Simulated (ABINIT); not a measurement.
Runs of ABINIT 10.8.3 (patched build) on CdS (Hawleyite). It takes space group F-43m (No. 216, cubic). Conventional cell: a = 5.833 Å, b = 5.833 Å, c = 5.833 Å, α = 90.00°, β = 90.00°, γ = 90.00°. Cd (site symmetry -43m) is surrounded by 4 S at 2.53 Å. S (site symmetry -43m) is surrounded by 4 Cd at 2.53 Å. 

```tsv
task	level	potentials or basis	k mesh	cutoff (eV)	smearing	most SCF steps	fine-grid cutoff	mesh quality	gap on the mesh (eV)	pressure (GPa)	V0 of scaled cells (Å³/atom)	B0 (GPa)
single point	PBE0-1/3	SPMS NC PBE v1.0	3 × 3 × 3	1034	fermi-dirac 0.05 eV	60	-	coarse	3.48	1.5	-	-
single point	LDA	JTH PAW LDA v2.0	10 × 10 × 10	544	fermi-dirac 0.05 eV	-	1088.46 eV	not flagged	0.84	-	-	-
single point	HSE03(Libxc)	SPMS NC PBE v1.0	3 × 3 × 3	1034	fixed	60	-	coarse	2.10	1.5	-	-
equation of state	WC	JTH PAW PBE v2.0	8 × 8 × 8	544	fermi-dirac 0.05 eV	-	1088.46 eV	not flagged	-	-	24.76	62
band structure	SCAN	JTH PAW PBE v2.0	8 × 8 × 8	653	fermi-dirac 0.05 eV	-	1251.72 eV	not flagged	1.43	0.7	-	-
single point	PBEsol	JTH PAW PBE v2.0	3 × 3 × 3	544	fermi-dirac 0.05 eV	-	1088.46 eV	coarse	0.94	-	-	-
single point	B3LYP	SPMS NC PBE v1.0	3 × 3 × 3	1034	fixed	60	-	coarse	2.52	34.0	-	-
equation of state	LDA-PZ	JTH PAW LDA v2.0	8 × 8 × 8	544	fermi-dirac 0.05 eV	-	1088.46 eV	not flagged	-	-	(b)	(a)
```

Alike in all rows: no spin polarisation; cell as given.

Q: Fill in the values left out.

A: (a) 68; (b) 23.88.

Caveats: some runs use coarse meshes; exact exchange is summed on a coarse mesh, which widens gaps by tenths of an eV (some runs); the potentials were made for another functional, which shifts forces and pressure (some runs); the PAW data sets were made with another functional, which shifts forces and pressure a little (some runs); pressures at fixed basis lie under the slope of the energies (some runs); Libxc's HSE differs a little from that of other programs (some runs); the pressure on the cell as given is tens of GPa (some runs).

A k mesh can miss the band edges, and the runs leave out spin-orbit coupling on Cd.

The runs don't all hold the same shells in valence.

Runs at the PBE level aren't shown here.

Timing: 8 timed runs behind this (inputs of 2 atoms) took 17 s to 8.4 min of wall time each (median 3.3 min), on 1 to 4 threads or MPI ranks of Arm Neoverse V1 or Arm Neoverse V2. Of these: PBEsol single point, 17 s on one thread; LDA single point, 41 s on one thread; WC equation of state, 2.7 min on one thread; HSE03 single point, 4 min on 4 MPI ranks; B3LYP single point, 5.1 min on 4 MPI ranks; SCAN band structure, 8.4 min on one thread. Launch command of the longest: `abinit run.abi > log 2>&1`. This isn't a like-for-like benchmark. The hosts were shared with other jobs, which can slow a run.
